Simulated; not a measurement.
Space group P-4m2 (No. 115). a = 3.896 Å, b = 3.896 Å, c = 5.502 Å, α = 90.00°, β = 90.00°, γ = 90.00°
```tsv
atom	site	symmetry	x	y	z
Al	1c	-4m2	0.5000	0.5000	0.5000
Ga	1a	-4m2	0.0000	0.0000	0.0000
P	2g	2mm.	0.0000	0.5000	0.2512
```

Equation of state of this AlGaP2 structure (not necessarily the ground state), with shape and atoms relaxed at each volume where symmetry leaves them free. Method: DFT PBE, scalar-relativistic, plane waves, PAW.

Cutoff 420 eV; k points 8×8×6 on the computed 4-atom cell (Γ-centred); Gaussian smearing, width 0.02 eV; no spin polarisation.

```json
{"V (Å³/atom)": "18.374", "E − E(largest V) (meV/atom)": "50.83", "P (GPa)": "13.45", "gap on mesh (eV)": "1.40"}
{"V (Å³/atom)": "19.000", "E − E(largest V) (meV/atom)": "6.66", "P (GPa)": "9.25", "gap on mesh (eV)": "1.48"}
{"V (Å³/atom)": "19.627", "E − E(largest V) (meV/atom)": "-22.34", "P (GPa)": "5.68", "gap on mesh (eV)": "1.55"}
{"V (Å³/atom)": "20.253", "E − E(largest V) (meV/atom)": "-38.41", "P (GPa)": "2.63", "gap on mesh (eV)": "1.61"}
{"V (Å³/atom)": "20.879", "E − E(largest V) (meV/atom)": "-43.46", "P (GPa)": "0.03", "gap on mesh (eV)": "1.67"}
{"V (Å³/atom)": "21.506", "E − E(largest V) (meV/atom)": "-39.12", "P (GPa)": "-2.19", "gap on mesh (eV)": "1.57"}
{"V (Å³/atom)": "22.132", "E − E(largest V) (meV/atom)": "-26.80", "P (GPa)": "-4.07", "gap on mesh (eV)": "1.48"}
{"V (Å³/atom)": "22.967", "E − E(largest V) (meV/atom)": "0.00", "P (GPa)": "-6.14", "gap on mesh (eV)": "1.37"}
```

Q: Fit a third-order Birch–Murnaghan equation, E = E0 + (9V0B0/16)·[(x − 1)³B0' + (x − 1)²(6 − 4x)] with x = (V0/V)^(2/3), to E(V).

A: V0 = 20.89 Å³/atom, B0 = 80 GPa, B0' = 4.3.

It was relaxed from a Materials Project cell.

Time and hardware: one of the runs behind this, the PBE cell relaxation (4 atoms in its input), needed 60 s (wall time) on one thread of Intel Xeon Platinum 8488C (Sapphire Rapids), with a peak memory of 0.49 GiB. The command was `dft run input.yaml --threads 1 --pin off --max-ram 2560MiB --backend cpu --events-out ev --progress --plain --runs-dir out`. The host was shared, so the time is rough. The program was a development build.
